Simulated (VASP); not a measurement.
Runs of VASP 6.6.1 on SiO2. The structure is tetragonal, space group P4_2/mnm (No. 136). The conventional cell has a = 4.233 Å, b = 4.233 Å, c = 2.693 Å, α = 90.00°, β = 90.00°, γ = 90.00°. Si (site symmetry mmm) has 6 O at 1.78 to 1.84 Å as nearest neighbours. O (site symmetry m2m) has 3 Si at 1.78 to 1.84 Å as nearest neighbours. The cell comes from a database or a generator and needn't be the stable form of this composition.

```tsv
task	level	potentials or basis	k mesh	cutoff (eV)	smearing	ladder	GW scheme	GW iterations	cutoff of the response function	frequency points	gap on the mesh (eV)	pressure (GPa)	largest force (eV/Å)
band structure	TB-mBJ	VASP PAW PBE potentials, release 64 (Si, O)	6 × 6 × 10	520	gaussian 0.02 eV	gaps	-	-	-	-	(c)	-	-
band structure	r2SCAN	VASP PAW PBE potentials, release 64 (Si, O)	6 × 6 × 10	520	gaussian 0.02 eV	gaps	-	-	-	-	5.96	-9.3	(b)
band structure	LDA	VASP PAW LDA potentials, release 64 (Si, O)	6 × 6 × 10	520	gaussian 0.02 eV	gaps	-	-	-	-	5.01	-	-
single point	PBE	VASP PAW PBE potentials, release 64 (Si, O)	6 × 6 × 10	520	fermi-dirac 0.05 eV	-	-	-	-	-	(a)	0.0	0.01
```

Alike in all rows: no spin polarisation; cell as given.

**Question.** Estimate the missing entries.

**Answer.** (a) 5.02; (b) 0.08; (c) 6.49.

Caveats: the PAW data sets were made with another functional, which shifts forces and pressure a little (some runs).

A k mesh can miss the band edges.

Not every run made on this cell is shown here.

Wall-clock times with 6 atoms in the input: LDA band structure, 22 s on 2 MPI ranks; PBE single point, 38 s on one MPI rank; TB-mBJ band structure, 49 s on 2 MPI ranks; r2SCAN band structure, 64 s on 2 MPI ranks. They ran on Intel Xeon 6975P-C (Granite Rapids) or Intel Xeon Platinum 8259CL (Skylake/Cascade Lake). Launch command of the longest: `mpirun -np 2 vasp_std > vasp.out`. This isn't a like-for-like benchmark. The hosts were shared, so the times are rough.
